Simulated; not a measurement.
Relaxing MnV

All numbers below come from DFT PBEsol, scalar-relativistic, plane waves, PAW. Run with 420 eV cutoff, 18×18×18 k-mesh, Gaussian smearing of 0.10 eV, no spin polarisation.

What was changed: uniaxial strain along c, with a, b and atoms relaxed: +3.0 %.

Command:

```bash
dft run input.yaml --threads 1 --pin off --max-ram 2560MiB --backend cpu --events-out ev --progress --plain --runs-dir out
```

Input:

```yaml
crystal:
  lattice:
    - [2.8157154906, 0.0, 0.0]
    - [0.0, 2.8157154906, 0.0]
    - [0.0, 0.0, 2.9221027258]
  atoms:
    - { symbol: Mn, position: [0.0, 0.0, 0.0] }
    - { symbol: V, position: [0.5, 0.5, 0.5] }
basis:
  ecutwfc: 420
kpoints:
  mp_grid: { grid: [18, 18, 18] }
hamiltonian:
  xc: pbesol
scf:
  occupations: { method: gaussian, width: 0.1 }
output:
  forces: true
  stress: true
  eigenvalues: true
relax:
  adjacent_minimum: "off"
  f_tol: 0.008
  max_steps: 40
  cell: { stress_tol: 0.015, fix: [c, angles] }
```

F is the free energy. Steps run on the plane waves of an earlier cell, but the last one, and at times one on the way, on a freshly chosen basis, so a repeated geometry can differ a little in energy. The held parts of the cell keep their stress, so P needn't end at zero.

Steps:

```
step F − F(1) (eV) largest force component (eV/Å) V (Å³/atom) P (GPa)
   1         0.0000                           0.000       11.584    -3.54
   2        -0.0003                           0.000       11.624    -4.41
   3        -0.0003                           0.000       11.626    -4.47
   4        -0.0003                           0.000       11.626    -4.47
```

Relaxed structure:

```
CELL_PARAMETERS angstrom
2.82089 0.00000 0.00000
0.00000 2.82089 0.00000
0.00000 0.00000 2.92210
ATOMIC_POSITIONS crystal
Mn 0.00000 0.00000 0.00000
V 0.50000 0.50000 0.50000
```

It takes space group P4/mmm (No. 123, tetragonal). The conventional cell has a = 2.821 Å, b = 2.821 Å, c = 2.922 Å, α = 90.00°, β = 90.00°, γ = 90.00°. Mn (site symmetry 4/mmm) is surrounded by 8 V at 2.47 Å and 4 Mn at 2.82 Å. Around V (site symmetry 4/mmm) lie 8 Mn at 2.47 Å and 4 V at 2.82 Å.

The run converged. Time: 59 s on 1 thread of Arm Neoverse V1, on a shared host, peak memory 0.52 GiB.